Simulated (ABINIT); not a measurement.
Set up this calculation in ABINIT 10.8.3 (patched build), as the native input.

| Property | Result |
| --- | --- |
| Task | band structure |
| Functional | PBE |
| Potentials or basis | JTH PAW PBE v2.0 |
| Cutoff | 544 eV |
| k mesh | 7 × 7 × 7 |
| Occupations | fermi-dirac, width 0.05 eV |
| Spin | no spin polarisation |
| Fine-grid cutoff | 1088.46 eV |

SiS2:

```xyz
6
Lattice="-2.7820 4.7725 2.7760 2.7820 -4.7725 2.7760 2.7820 4.7725 -2.7760" Properties=species:S:1:pos:R:3 pbc="T T T"
S     1.1618   -1.1282    2.7760
S     1.6202    5.9007    0.0000
S     1.6202    3.6443    2.7760
S     1.1618    1.1282    0.0000
Si    0.0000    0.0000    1.3880
Si    0.0000    0.0000    4.1640
```

One way to write it, as run:

run.abi

```
# Datasets: ground state, then fixed potential
ndtset 2

# Pseudopotentials
pp_dirpath "./"
pseudos "S.GGA_PBE-JTH.xml, Si.GGA_PBE-JTH.xml"

# Structure
acell 6.1824312572 6.1824312572 6.1824312572 Angstrom
rprim
    -0.4499847850     0.7719455019     0.4490142930
     0.4499847850    -0.7719455019     0.4490142930
     0.4499847850     0.7719455019    -0.4490142930
ntypat 2
znucl 16 14
natom 6
typat 1 1 1 1 2 2
xred
     0.3818000000     0.7088000000     0.0906000000
     0.6182000000     0.2912000000     0.9094000000
     0.8818000000     0.7912000000     0.6730000000
     0.1182000000     0.2088000000     0.3270000000
     0.2500000000     0.2500000000     0.0000000000
     0.7500000000     0.7500000000     0.0000000000
chkprim 0
chksymtnons 0
tolsym 1.0e-6

# Plane-wave basis
ecut 544.227725 eV
pawecutdg 40.0
pawxcdev 0

# Exchange and correlation
ixc 11

# Bands and occupations
occopt 3
tsmear 0.05 eV

# SCF cycle
nstep 100

# Output
iomode 3
prtwf 0
prteig 0
prtebands 0
enunit 1
prtden1 1

# Dataset 1
kptopt1 1
ngkpt1 7 7 7
nshiftk1 1
shiftk1 0.0 0.0 0.0
nband1 20
tolvrs1 1.0e-9

# Dataset 2: bands along G-X-L-T-W-R-X1-Z-G-Y-S-W
iscf2 -2
getden2 1
nband2 26
nbdbuf2 4
tolwfr2 1.0e-11
kptopt2 -11
ndivsm2 5
prteig2 1
prtvol2 -3
kptbounds2
     0.0000000000     0.0000000000     0.0000000000
     0.3345837739     0.3345837739    -0.3345837739
     0.1695335788     0.4996339690    -0.1695335788
     0.0000000000     0.5000000000     0.0000000000
     0.2500000000     0.2500000000     0.2500000000
     0.5000000000     0.0000000000     0.0000000000
     0.6654162261    -0.3345837739     0.3345837739
     0.5000000000    -0.5000000000     0.5000000000
     0.0000000000     0.0000000000     0.0000000000
    -0.3349498049     0.3349498049     0.3349498049
     0.0000000000     0.0000000000     0.5000000000
     0.2500000000     0.2500000000     0.2500000000
```

Potentials or basis: JTH PAW PBE v2.0.

Run with:

```bash
$ abinit run.abi > log 2>&1
```

Results of the run:

```
Pressure                                              : 2.1 GPa
Largest force                                         : 0.226 eV/Å
Band gap on the k mesh                                : 2.76 eV, indirect (least direct gap 3.12 eV)
Band gap along the path                               : 2.76 eV, indirect (least direct gap 3.05 eV)
Valence electrons inside the program's atomic spheres : S 3.64; Si 1.57
```

Wall time 16 min on 1 thread of Arm Neoverse V1 (shared host), peak memory 0.34 GiB.
